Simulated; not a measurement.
## (Pb,Sn) mixing in the structure of TePb

Computed with DFT PBE, scalar-relativistic, plane waves, PAW. Settings: 420 eV cutoff, 8×8×8 k-mesh, Gaussian smearing of 0.10 eV, no spin polarisation.

The relaxed crystal:

```xyz
6
Lattice="0.0000 3.2848 -3.2848 6.5696 0.0000 0.0000 -3.2848 -6.5696 -3.2848" Properties=species:S:1:pos:R:3 pbc="T T T"
Te   -3.2848   -3.2848   -6.5696
Te    0.0000   -3.2848   -3.2848
Te    3.2848    0.0000   -3.2848
Pb    3.2848    0.0000    0.0000
Pb    3.2848   -3.2848   -3.2848
Pb    0.0000    0.0000   -3.2848
```

Sn takes some of the 3 Pb sites (atoms counted from 1 in the order above); cell and atoms are relaxed within the symmetry of each ordered start. The mixing energy is per mixed site over the two end members in this structure and cell, which needn't be the stable phases, so a gain doesn't show that the mixture is stable. These are small ordered cells, not random alloys. Gaps are Kohn–Sham gaps over the whole zone.

Spin-orbit coupling is left out, which matters for the bands and energies of heavy elements.

| x(Sn) | sites with Sn | ΔH_mix (meV/site) | V (Å³/atom) | excess V (%) | space group | gap (eV) |
| --- | --- | --- | --- | --- | --- | --- |
| 0.000 | none | 0.0 | 35.44 | 0.00 | Fm-3m (225) | 0.83 |
| 0.333 | 6 | 6.3 | 34.62 | 0.03 | Immm (71) | 0.48 |
| 0.667 | 4 5 | 6.5 | 33.79 | 0.04 | Immm (71) | 0.24 |
| 1.000 | all | 0.0 | 32.94 | 0.00 | Fm-3m (225) | 0.05 |

Cost: 4 runs of about 6.1 core-minutes in all, on Intel Xeon 6975P-C (Granite Rapids) (shared hosts).